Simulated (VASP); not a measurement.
# ZrS (P4/nmm) in VASP: reference runs

How does ZrS come out in PBE? The cell is run as given and disturbed.

Program: VASP 6.6.1. These are calculated values, not measurements. Logs are shortened: lines on timing, memory, paths and dates and some standing lists are left out, and cuts for length are marked.

### Step 1. The crystal as given

Symmetry: P4/nmm, No. 129, tetragonal system. The conventional cell has a = 3.550 Å, b = 3.550 Å, c = 6.310 Å, α = 90.00°, β = 90.00°, γ = 90.00°. Around Zr (site symmetry 4mm) lie 4 S at 2.62 Å. S (site symmetry 4mm) has 4 Zr at 2.62 Å as nearest neighbours.

### Step 2. Single point, PBE

File INCAR:

```
SYSTEM = ZrS
PREC = Accurate
ENCUT = 520
EDIFF = 1E-7
ISMEAR = -1
SIGMA = 0.05
LREAL = .FALSE.
LASPH = .TRUE.
NELM = 60
ALGO = Normal
ISIF = 2
LWAVE = .FALSE.
LCHARG = .FALSE.
GGA = PE
NBANDS = 26
```

File KPOINTS:

```
Automatic mesh
0
G
  8 8 4
  0 0 0
```

File POSCAR:

```
ZrS
1.0
    3.5500000000      0.0000000000      0.0000000000
    0.0000000000      3.5500000000      0.0000000000
    0.0000000000      0.0000000000      6.3100000000
Zr S
2 2
Direct
    0.5000000000      0.0000000000      0.8100000000
    0.0000000000      0.5000000000      0.1900000000
    0.5000000000      0.0000000000      0.3100000000
    0.0000000000      0.5000000000      0.6900000000
```

Potentials or basis: VASP PAW PBE potentials, release 64 (Zr_sv, S).

Command:

```bash
$ cat potpaw_PBE.64/Zr_sv/POTCAR potpaw_PBE.64/S/POTCAR > POTCAR
$ mpirun -np 1 vasp_std > vasp.out
```

OUTCAR:

```text
SYSTEM = ZrS
   PREC = Accurate
   ENCUT = 520
   EDIFF = 1E-7
   ISMEAR = -1
   LREAL = .FALSE.
   LASPH = .TRUE.
   NELM = 60
   ISIF = 2
   GGA = PE

 ion  position               nearest neighbor table
   1  0.500  0.000  0.810-   4 2.62   4 2.62   4 2.62   4 2.62   3 3.15   3 3.15   2 3.47   2 3.47
                             2 3.47   2 3.47
   2  0.000  0.500  0.190-   3 2.62   3 2.62   3 2.62   3 2.62   4 3.15   4 3.15   1 3.47   1 3.47
                             1 3.47   1 3.47
   3  0.500  0.000  0.310-   2 2.62   2 2.62   2 2.62   2 2.62   1 3.15   1 3.15
   4  0.000  0.500  0.690-   1 2.62   1 2.62   1 2.62   1 2.62   2 3.15   2 3.15

  LATTYP: Found a simple tetragonal cell.
 ALAT       =     3.5500000000
 C/A-ratio  =     1.7774647887

  Lattice vectors:

 A1 = (   3.5500000000,   0.0000000000,   0.0000000000)
 A2 = (   0.0000000000,   3.5500000000,   0.0000000000)
 A3 = (   0.0000000000,   0.0000000000,   6.3100000000)

Analysis of symmetry for initial positions (statically):
=====================================================================
 Subroutine PRICEL returns:
 Original cell was already a primitive cell.

 Routine SETGRP: Setting up the symmetry group for a
 simple tetragonal supercell.

 Subroutine GETGRP returns: Found 16 space group operations
 (whereof  8 operations were pure point group operations)
 out of a pool of 16 trial point group operations.

The static configuration has the point symmetry D_2d.
 The point group associated with its full space group is D_4h.

Analysis of symmetry for dynamics (positions and initial velocities):
=====================================================================
 Subroutine PRICEL returns:
 Original cell was already a primitive cell.

 Routine SETGRP: Setting up the symmetry group for a
 simple tetragonal supercell.

 Subroutine GETGRP returns: Found 16 space group operations
 (whereof  8 operations were pure point group operations)
 out of a pool of 16 trial point group operations.

The dynamic configuration has the point symmetry D_2d.
 The point group associated with its full space group is D_4h.

 Subroutine INISYM returns: Found 16 space group operations
 (whereof  8 operations are pure point group operations),
 and found     1 'primitive' translations

----------------------------------------------------------------------------------------

                                     Primitive cell

  volume of cell :      79.5218

[... 107 lines left out ...]
   LNONCOLLINEAR =      F non collinear calculations
   LSORBIT =      F    spin-orbit coupling
   LASPH  =      T    aspherical Exc in radial PAW
   ENCUT  =  520.0 eV  38.22 Ry    6.18 a.u.   6.60  6.60 11.73*2*pi/ulx,y,z
   NELM   =     60;   NELMIN=  2; NELMDL= -5     # of ELM steps
   EDIFF  = 0.1E-06   stopping-criterion for ELM
   LREAL  =      F    real-space projection
   EDIFFG = 0.1E-05   stopping-criterion for IOM
   NSW    =      0    number of steps for IOM
   IBRION =     -1    ionic relax: 0-MD 1-quasi-New 2-CG
   NFREE  =      0    steps in history (QN), initial steepest desc. (CG)
   ISIF   =      2    stress and relaxation
   ISYM   =      2    0-nonsym 1-usesym 2-fastsym
   POTIM  = 0.5000    time-step for ionic-motion
   TEBEG  =    0.0;   TEEND  =   0.0 temperature during run
   PSTRESS=    0.0 pullay stress
   NELECT =      36.0000    total number of electrons
   NUPDOWN=      -1.0000    fix difference up-down
   EMIN   =  10.00;   EMAX   =-10.00  energy-range for DOS
   EFERMI =   0.00;   METHOD = LEGACY
   ISMEAR =    -1;   SIGMA  =   0.05  broadening in eV -4-tet -1-fermi 0-gaus
   EFERMI_NEDOS =   21; number of points for ismear=-14 and -15
   IALGO  =     38    algorithm
   IMIX   =      4    mixing-type and parameters
     AMIX     =   0.40;   BMIX     =  1.00
     AMIX_MAG =   1.60;   BMIX_MAG =  1.00
  volume/ion in A,a.u.               =      19.88       134.16
  Fermi-wavevector in a.u.,A,eV,Ry     =   1.257034  2.375450 21.499030  1.580134
  Thomas-Fermi vector in A             =   2.390713
   LORBIT       =      0    0 simple, 1 ext, 2 COOP (PROOUT), +10 PAW based schemes
   GGA     = PE    functional components
[... 5 lines left out ...]
 non-spin polarized calculation
  energy-cutoff  :      520.00
  volume of cell :       79.52
 maximum number of plane-waves:      2160
 NGX is ok and might be reduce to    28
   NGX = 13   NGY = 13   NGZ = 23

 number of electron      35.9999996 magnetization

 Free energy of the ion-electron system (eV)
  ---------------------------------------------------
  ext. energy  EPLUGINS =         0.00000000
  ---------------------------------------------------
  free energy    TOTEN  =       -30.83002892 eV

  energy without entropy =      -30.81224232  energy(sigma->0) =      -30.82113562

 E-fermi :   9.1153     XC(G=0): -10.8569

 val. band max:        9.1151637452   @ k =   0.2500   0.0000   0.2500
 cond. band min:       9.1162768961   @ k =   0.2500   0.0000   0.0000
 fundamental gap:      0.0011131509
 Fermi energy:         9.1153361571

 k-point     1 :       0.0000    0.0000    0.0000
  band No.  band energies     occupation
      1     -40.7346      2.00000
      2     -40.7003      2.00000
      3     -18.8693      2.00000
      4     -18.7124      2.00000
      5     -18.7124      2.00000
      6     -18.6638      2.00000
[... 1149 lines left out ...]
     25      12.4013      0.00000
     26      12.6352      0.00000

 [... further k-points ...]

------------------------ aborting loop because EDIFF is reached ----------------------------------------

  FORCE on cell =-STRESS in cart. coord.  units (eV):
  Direction    XX          YY          ZZ          XY          YZ          ZX
  --------------------------------------------------------------------------------------
  -------------------------------------------------------------------------------------
  Total       -2.4001164     -2.4001164     -4.5626223      0.0000000      0.0000000      0.0000000
  in kB      -48.3567181    -48.3567181    -91.9261433      0.0000000      0.0000000      0.0000000
  external PRESSURE =     -62.8798599 kB  Pullay stress =       0.0000000 kB

 VOLUME and BASIS-vectors are now :
 -----------------------------------------------------------------------------
  energy-cutoff  :      520.00
  volume of cell :       79.52
      direct lattice vectors                 reciprocal lattice vectors
     3.550000000  0.000000000  0.000000000     0.281690141  0.000000000  0.000000000
     0.000000000  3.550000000  0.000000000     0.000000000  0.281690141  0.000000000
     0.000000000  0.000000000  6.310000000     0.000000000  0.000000000  0.158478605

 POSITION                                       TOTAL-FORCE (eV/Angst)
 -----------------------------------------------------------------------------------
      1.77500      0.00000      5.11110         0.000000     -0.000000      0.629954
      0.00000      1.77500      1.19890        -0.000000     -0.000000     -0.629954
      1.77500      0.00000      1.95610         0.000000      0.000000      0.184212
      0.00000      1.77500      4.35390        -0.000000     -0.000000     -0.184212
 -----------------------------------------------------------------------------------
    total drift:                                0.000000      0.000000      0.000000

  FREE ENERGIE OF THE ION-ELECTRON SYSTEM (eV)
  ---------------------------------------------------
  free  energy   TOTEN  =       -30.8300289205 eV

  energy  without entropy=      -30.8122423174  energy(sigma->0) =      -30.82113562
```

Wall time 68 s (1 thread of Intel Xeon Platinum 8488C (Sapphire Rapids), shared host); peak memory 0.22 GiB.

What came out:

```yaml
Free_energy: -30.8300 eV
Pressure: -6.3 GPa
Largest_force: 0.630 eV/Å
Band_gap_on_the_k_mesh: none (metal or under the smearing width)
```

Forces in eV/Å, atoms in the order of the input:
```
Zr   0.000  0.000  0.630
Zr   0.000  0.000 -0.630
S    0.000  0.000  0.184
S    0.000  0.000 -0.184
```

Levels at points of the mesh, in eV from the Fermi level:
| k point | band 15 | band 16 | band 17 | band 18 | band 19 | band 20 | band 21 | band 22 |
| --- | --- | --- | --- | --- | --- | --- | --- | --- |
| (0.00, 0.00, 0.00) | -3.00 | -3.00 | -2.70 | -1.45 | -0.69 | 0.63 | 0.64 | 0.64 |
| (0.50, 0.00, 0.00) | -4.60 | -4.60 | -0.49 | -0.49 | 0.78 | 0.78 | 0.86 | 0.86 |
| (0.50, 0.50, 0.00) | -4.31 | -4.31 | -1.65 | -1.65 | 0.84 | 0.84 | 3.14 | 3.14 |
| (0.00, 0.00, 0.50) | -2.85 | -2.85 | -2.52 | -1.73 | 0.64 | 0.64 | 0.71 | 1.19 |
| (0.50, 0.00, 0.50) | -4.47 | -4.47 | -0.58 | -0.58 | 1.26 | 1.26 | 1.71 | 1.71 |
| (0.50, 0.50, 0.50) | -4.58 | -4.58 | -1.57 | -1.57 | 2.50 | 2.50 | 3.07 | 3.07 |

### Step 3. Single point, PBE (atoms moved at random, drawn with an rms of 0.05 Å)

INCAR is that of step 2.

KPOINTS is that of step 2.

File POSCAR:

```
ZrS
1.0
    3.5500000000      0.0000000000      0.0000000000
    0.0000000000      3.5500000000      0.0000000000
    0.0000000000      0.0000000000      6.3100000000
Zr S
2 2
Direct
    0.4983140000      0.0005500000      0.8126960000
   -0.0000530000      0.4909850000      0.1800910000
    0.5002100000      0.0052490000      0.3132810000
    0.0003170000      0.5014410000      0.6916350000
```

Potentials or basis: VASP PAW PBE potentials, release 64 (Zr_sv, S).

Command:

```bash
$ cat potpaw_PBE.64/Zr_sv/POTCAR potpaw_PBE.64/S/POTCAR > POTCAR
$ mpirun -np 1 vasp_std > vasp.out
```

OUTCAR:

```text
SYSTEM = ZrS
   PREC = Accurate
   ENCUT = 520
   EDIFF = 1E-7
   ISMEAR = -1
   LREAL = .FALSE.
   LASPH = .TRUE.
   NELM = 60
   ISIF = 2
   GGA = PE

 ion  position               nearest neighbor table
   1  0.498  0.001  0.813-   4 2.62   4 2.62   4 2.63   4 2.63   3 3.15   3 3.16   2 3.40   2 3.40
                             2 3.43   2 3.44
   2  1.000  0.491  0.180-   3 2.61   3 2.61   3 2.68   3 2.68   4 3.08   4 3.23   1 3.40   1 3.40
                             1 3.43   1 3.44
   3  0.500  0.005  0.313-   2 2.61   2 2.61   2 2.68   2 2.68   1 3.15   1 3.16
   4  0.000  0.501  0.692-   1 2.62   1 2.62   1 2.63   1 2.63   2 3.08   2 3.23

  LATTYP: Found a simple tetragonal cell.
 ALAT       =     3.5500000000
 C/A-ratio  =     1.7774647887

  Lattice vectors:

 A1 = (   3.5500000000,   0.0000000000,   0.0000000000)
 A2 = (   0.0000000000,   3.5500000000,   0.0000000000)
 A3 = (   0.0000000000,   0.0000000000,   6.3100000000)

Analysis of symmetry for initial positions (statically):
=====================================================================
 Subroutine PRICEL returns:
 Original cell was already a primitive cell.

 Routine SETGRP: Setting up the symmetry group for a
 simple tetragonal supercell.

 Subroutine GETGRP returns: Found  1 space group operations
 (whereof  1 operations were pure point group operations)
 out of a pool of 16 trial point group operations.

The static configuration has the point symmetry C_1 .

Analysis of symmetry for dynamics (positions and initial velocities):
=====================================================================
 Subroutine PRICEL returns:
 Original cell was already a primitive cell.

 Routine SETGRP: Setting up the symmetry group for a
 simple tetragonal supercell.

 Subroutine GETGRP returns: Found  1 space group operations
 (whereof  1 operations were pure point group operations)
 out of a pool of 16 trial point group operations.

The dynamic configuration has the point symmetry C_1 .

 Subroutine INISYM returns: Found  1 space group operations
 (whereof  1 operations are pure point group operations),
 and found     1 'primitive' translations

----------------------------------------------------------------------------------------

                                     Primitive cell

  volume of cell :      79.5218

  direct lattice vectors                    reciprocal lattice vectors
     3.550000000  0.000000000  0.000000000     0.281690141  0.000000000  0.000000000
     0.000000000  3.550000000  0.000000000     0.000000000  0.281690141  0.000000000
     0.000000000  0.000000000  6.310000000     0.000000000  0.000000000  0.158478605

  length of vectors
     3.550000000  3.550000000  6.310000000     0.281690141  0.281690141  0.158478605

  position of ions in fractional coordinates (direct lattice)
     0.498314000  0.000550000  0.812696000
     0.999947000  0.490985000  0.180091000
     0.500210000  0.005249000  0.313281000
     0.000317000  0.501441000  0.691635000

  ion indices of the primitive-cell ions
   primitive index   ion index
                 1           1
                 2           2
                 3           3
                 4           4

----------------------------------------------------------------------------------------

 KPOINTS: Automatic mesh

Automatic generation of k-mesh.
 Grid dimensions read from file:
 generate k-points for:    8    8    4

 Generating k-lattice:

  Cartesian coordinates                     Fractional coordinates (reciprocal lattice)
     0.035211268  0.000000000  0.000000000     0.125000000  0.000000000  0.000000000
     0.000000000  0.035211268  0.000000000     0.000000000  0.125000000  0.000000000
     0.000000000  0.000000000  0.039619651     0.000000000  0.000000000  0.250000000

  Length of vectors
     0.035211268  0.035211268  0.039619651

  Shift w.r.t. Gamma in fractional coordinates (k-lattice)
     0.000000000  0.000000000  0.000000000

 Subroutine IBZKPT returns following result:
 ===========================================

 Found    132 irreducible k-points:

 Following reciprocal coordinates:
            Coordinates               Weight
  0.000000  0.000000  0.000000      1.000000
  0.125000  0.000000  0.000000      2.000000
  0.000000  0.125000  0.000000      2.000000
  0.250000  0.000000  0.000000      2.000000
  0.000000  0.250000  0.000000      2.000000
  0.375000  0.000000  0.000000      2.000000
[... 42 lines left out ...]
  0.000000  0.500000  0.250000      2.000000
  0.125000  0.125000  0.250000      2.000000
 [... further k-points ...]
   k-points           NKPTS =    132   k-points in BZ     NKDIM =    132   number of bands    NBANDS=     26
   number of dos      NEDOS =    301   number of ions     NIONS =      4
   total plane-waves  NPLWV =  37632
   dimension x,y,z NGX =    28 NGY =   28 NGZ =   48
   dimension x,y,z NGXF=    56 NGYF=   56 NGZF=   96
   ions per type =               2   2
   NGX,Y,Z   is equivalent  to a cutoff of  13.11, 13.11, 12.65 a.u.
   NGXF,Y,Z  is equivalent  to a cutoff of  26.22, 26.22, 25.29 a.u.
 SYSTEM =  ZrS
   PREC   = accura    normal or accurate (medium, high low for compatibility)
   ISTART =      0    job   : 0-new  1-cont  2-samecut
   ICHARG =      2    charge: 1-file 2-atom 10-const
   ISPIN  =      1    spin polarized calculation?
   LNONCOLLINEAR =      F non collinear calculations
   LSORBIT =      F    spin-orbit coupling
   LASPH  =      T    aspherical Exc in radial PAW
   ENCUT  =  520.0 eV  38.22 Ry    6.18 a.u.   6.60  6.60 11.73*2*pi/ulx,y,z
   NELM   =     60;   NELMIN=  2; NELMDL= -5     # of ELM steps
   EDIFF  = 0.1E-06   stopping-criterion for ELM
   LREAL  =      F    real-space projection
   EDIFFG = 0.1E-05   stopping-criterion for IOM
   NSW    =      0    number of steps for IOM
   IBRION =     -1    ionic relax: 0-MD 1-quasi-New 2-CG
   NFREE  =      0    steps in history (QN), initial steepest desc. (CG)
   ISIF   =      2    stress and relaxation
   ISYM   =      2    0-nonsym 1-usesym 2-fastsym
   POTIM  = 0.5000    time-step for ionic-motion
   TEBEG  =    0.0;   TEEND  =   0.0 temperature during run
   PSTRESS=    0.0 pullay stress
   NELECT =      36.0000    total number of electrons
   NUPDOWN=      -1.0000    fix difference up-down
   EMIN   =  10.00;   EMAX   =-10.00  energy-range for DOS
   EFERMI =   0.00;   METHOD = LEGACY
   ISMEAR =    -1;   SIGMA  =   0.05  broadening in eV -4-tet -1-fermi 0-gaus
   EFERMI_NEDOS =   21; number of points for ismear=-14 and -15
   IALGO  =     38    algorithm
   IMIX   =      4    mixing-type and parameters
     AMIX     =   0.40;   BMIX     =  1.00
     AMIX_MAG =   1.60;   BMIX_MAG =  1.00
  volume/ion in A,a.u.               =      19.88       134.16
  Fermi-wavevector in a.u.,A,eV,Ry     =   1.257034  2.375450 21.499030  1.580134
  Thomas-Fermi vector in A             =   2.390713
   LORBIT       =      0    0 simple, 1 ext, 2 COOP (PROOUT), +10 PAW based schemes
   GGA     = PE    functional components
[... 5 lines left out ...]
 non-spin polarized calculation
  energy-cutoff  :      520.00
  volume of cell :       79.52
 maximum number of plane-waves:      2160
 NGX is ok and might be reduce to    28
   NGX = 13   NGY = 13   NGZ = 23

 number of electron      35.9999998 magnetization

 Free energy of the ion-electron system (eV)
  ---------------------------------------------------
  ext. energy  EPLUGINS =         0.00000000
  ---------------------------------------------------
  free energy    TOTEN  =       -30.86109701 eV

  energy without entropy =      -30.84379514  energy(sigma->0) =      -30.85244608

 E-fermi :   9.0768     XC(G=0): -10.8564

 val. band max:        9.0748968370   @ k =  -0.1250  -0.1250   0.2500
 cond. band min:       9.0786623555   @ k =   0.1250  -0.1250   0.2500
 fundamental gap:      0.0037655185
 Fermi energy:         9.0767808076

 k-point     1 :       0.0000    0.0000    0.0000
  band No.  band energies     occupation
      1     -40.7376      2.00000
      2     -40.6949      2.00000
      3     -18.8857      2.00000
      4     -18.7173      2.00000
      5     -18.7166      2.00000
      6     -18.6622      2.00000
[... 1149 lines left out ...]
     25      12.2218      0.00000
     26      12.2765      0.00000

 [... further k-points ...]

------------------------ aborting loop because EDIFF is reached ----------------------------------------

  FORCE on cell =-STRESS in cart. coord.  units (eV):
  Direction    XX          YY          ZZ          XY          YZ          ZX
  --------------------------------------------------------------------------------------
  -------------------------------------------------------------------------------------
  Total       -2.6964498     -2.6964345     -4.3514419      0.0034553     -0.2097555      0.0285662
  in kB      -54.3271408    -54.3268334    -87.6713523      0.0696157     -4.2260823      0.5755421
  external PRESSURE =     -65.4417755 kB  Pullay stress =       0.0000000 kB

 VOLUME and BASIS-vectors are now :
 -----------------------------------------------------------------------------
  energy-cutoff  :      520.00
  volume of cell :       79.52
      direct lattice vectors                 reciprocal lattice vectors
     3.550000000  0.000000000  0.000000000     0.281690141  0.000000000  0.000000000
     0.000000000  3.550000000  0.000000000     0.000000000  0.281690141  0.000000000
     0.000000000  0.000000000  6.310000000     0.000000000  0.000000000  0.158478605

 POSITION                                       TOTAL-FORCE (eV/Angst)
 -----------------------------------------------------------------------------------
      1.76901      0.00195      5.12811         0.048240      0.030068      0.337744
      3.54981      1.74300      1.13637         0.006216      0.301348     -0.328532
      1.77575      0.01863      1.97680        -0.008815     -0.301937     -0.038041
      0.00113      1.78012      4.36422        -0.045640     -0.029480      0.028829
 -----------------------------------------------------------------------------------
    total drift:                               -0.000012      0.000108      0.000025

  FREE ENERGIE OF THE ION-ELECTRON SYSTEM (eV)
  ---------------------------------------------------
  free  energy   TOTEN  =       -30.8610970112 eV

  energy  without entropy=      -30.8437951389  energy(sigma->0) =      -30.85244608
```

It took 3.4 min on 1 thread of Intel Xeon Platinum 8488C (Sapphire Rapids), shared host; peak memory 0.33 GiB.

What came out:

```
Free energy            : -30.8611 eV
Pressure               : -6.5 GPa
Largest force          : 0.446 eV/Å
Band gap on the k mesh : none (metal or under the smearing width)
```

Forces on the atoms (eV/Å):
```
Zr   0.048  0.030  0.338
Zr   0.006  0.301 -0.329
S   -0.009 -0.302 -0.038
S   -0.046 -0.029  0.029
```
